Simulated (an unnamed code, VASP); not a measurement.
Given: the input of a run of the unnamed code on Sr3SnO.

The input input.yaml:

```yaml
crystal:
  lattice:
    - [5.12, 0.0, 0.0]
    - [0.0, 5.12, 0.0]
    - [0.0, 0.0, 5.12]
  atoms:
    - { symbol: Sn, position: [0.0, 0.0, 0.0] }
    - { symbol: Sr, position: [0.5, 0.5, 0.0] }
    - { symbol: Sr, position: [0.5, 0.0, 0.5] }
    - { symbol: Sr, position: [0.0, 0.5, 0.5] }
    - { symbol: O, position: [0.5, 0.5, 0.5] }
hamiltonian:
  xc: pbesol
  pseudopotentials: { kind: paw }
  dispersion: d4
kpoints:
  mp_grid: { grid: [5, 5, 5] }
scf:
  occupations: { method: fermi_dirac, width: 0.05 }
output:
  forces: true
  stress: true
relax:
  f_tol: 0.01
  max_steps: 40
  cell: { stress_tol: 0.05 }
```

Potentials or basis: unnamed-code PAW.

Command:

```bash
$ dft run input.yaml --threads 2 --pin off --max-ram 5632MiB --backend cpu --events-out ev --progress --plain --runs-dir out
```

**Question.** Translate it to VASP 6.6.1. Potentials there: VASP PAW PBE potentials, release 64 (Sn_d, Sr_sv, O).

**Answer.** As run (the cutoff follows the program's own potentials):

The input INCAR:

```
SYSTEM = Sr3SnO
ALGO = Normal ; EDIFF = 1E-6
EDIFFG = -0.01 ; ENCUT = 600
GGA = PS ; IBRION = 2
ISIF = 3 ; ISMEAR = -1
IVDW = 13 ; LASPH = .True.
LCHARG = .False. ; LREAL = .False.
LWAVE = .False. ; NELM = 80
NSW = 40 ; PREC = Accurate
SIGMA = 0.05
```

KPOINTS

```
k-points
0
Gamma
  5 5 5
  0 0 0
```

The input POSCAR:

```
Sr3SnO
1.0
    5.1200000000      0.0000000000      0.0000000000
    0.0000000000      5.1200000000      0.0000000000
    0.0000000000      0.0000000000      5.1200000000
Sn Sr O
1 3 1
Direct
    0.0000000000      0.0000000000      0.0000000000
    0.5000000000      0.5000000000      0.0000000000
    0.5000000000      0.0000000000      0.5000000000
    0.0000000000      0.5000000000      0.5000000000
    0.5000000000      0.5000000000      0.5000000000
```

Potentials or basis: VASP PAW PBE potentials, release 64 (Sn_d, Sr_sv, O).

Command:

```bash
$ cat potpaw_PBE.64/Sn_d/POTCAR potpaw_PBE.64/Sr_sv/POTCAR potpaw_PBE.64/O/POTCAR > POTCAR
$ mpirun -np 1 vasp_std > vasp.out
```

Both were run:

|  | VASP | unnamed code | unnamed code less VASP |
| --- | --- | --- | --- |
| gap on the k mesh at the Fermi level, each at its own relaxed structure (eV) | none | none | - |
| relaxed volume (Å³/atom) | 26.11 | 26.00 | -0.117 |
| relaxed cell length with the largest relative difference (Å) | 5.073 | 5.066 | -0.0076 |
| energy change over the relaxation (meV/atom) | -3 | -4 | -1.1 |

A gap of «none» marks a metal or a gap that the smearing closes.

Caveats: pairwise dispersion overbinds metals, which lowers pressure and volume; the PAW data sets were made with another functional, which shifts forces and pressure a little (VASP); the plane-wave basis is chosen anew once the cell has moved, so the energies of steps on either side of that aren't comparable (unnamed code); the PAW data sets come from PBE, with cores solved anew for the run's functional, which leaves a small shift of forces and pressure (unnamed code).

Time and hardware:

|  | unnamed code | VASP |
| --- | --- | --- |
| wall time | 19 s | not given |
| run on | 2 threads | 1 core |
| processor | Intel Xeon at 2.5 GHz (Skylake/Cascade Lake) | Intel Xeon Platinum 8488C (Sapphire Rapids) |
| launch command | `dft run input.yaml --threads 2 --pin off --max-ram 5632MiB --backend cpu --events-out ev --progress --plain --runs-dir out` | `mpirun -np 1 vasp_std > vasp.out` |

Each run was timed once on a shared host, so it is rough. The unnamed code's time covers its whole relaxation, of 6 steps. The unnamed code was a development build.
